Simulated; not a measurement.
# GdB2 under changes of volume

One of the cells (12.420 Å³/atom); the others are scaled copies at fixed shape and fractional positions:

```
CELL_PARAMETERS angstrom
3.30203 0.00000 0.00000
-1.65102 2.85964 0.00000
0.00000 0.00000 3.94602
ATOMIC_POSITIONS crystal
Gd 0.00000 0.00000 0.00000
B 0.33333 0.66667 0.50000
B 0.66667 0.33333 0.50000
```

The cell comes from a database or a generator and needn't be the stable form of this composition.

| Quantity | Value |
| --- | --- |
| Program | unnamed code |
| Functional | PBE |
| Potentials or basis | built-in PAW |
| Cutoff | 420 eV (not typed: the program's choice for these potentials) |
| k mesh | 9 × 9 × 7 |
| Occupations | fermi-dirac, width 0.05 eV |
| Spin | collinear spin, ferromagnetic start |
| Starting moments | [7.0, 0.0, 0.0] μB |

```tsv
volume (Å³/atom)	energy over the lowest point (meV/atom)	pressure (GPa)	moment (μB per cell)
11.675	20.35	9.5	7.23
11.923	8.40	5.9	7.23
12.172	1.73	2.6	7.22
12.420	0.00	-0.4	7.21
12.669	2.84	-3.2	7.21
12.917	?	?	?
13.165	20.53	-8.1	7.19
```

Q: What does the run at 12.917 Å³/atom give?

A: Energy over the lowest point 9.81 meV/atom; pressure -5.8 GPa; moment 7.20 μB per cell.

Worked out: A Birch-Murnaghan fit of order 3 (a polynomial in V^(-2/3)) to the other rows has its minimum at 12.39 Å³/atom with B0 = V·E''(V) = 147 GPa and B' = 3.2 at fixed shape and positions, which overstates the stiffness. It gives 9.77 meV/atom at 12.917 Å³/atom, against the run's 9.81, and -dE/dV = -5.8 GPa, against -5.8. A straight line through the other rows of the moment, of slope -0.0276 μB per Å³/atom, gives 7.20 μB, against the run's 7.20.

Energies are extrapolated to zero smearing.

Caveats: a cell with one magnetic atom can't hold antiferromagnetic order, which such compounds often take; without U or exact exchange the f levels are misplaced, which can shift volumes.

Cost: 7 timed runs behind this (PBE single point; inputs of 3 atoms) needed 3.5 to 4.1 s of wall time each (median 3.7 s), on 2 threads of Arm Neoverse V1. Launch command: `dft run input.yaml --threads 2 --pin off --max-ram 5120MiB --backend cpu --events-out ev --progress --plain --runs-dir out`. The hosts were shared, so the times are rough. The program was a development build.
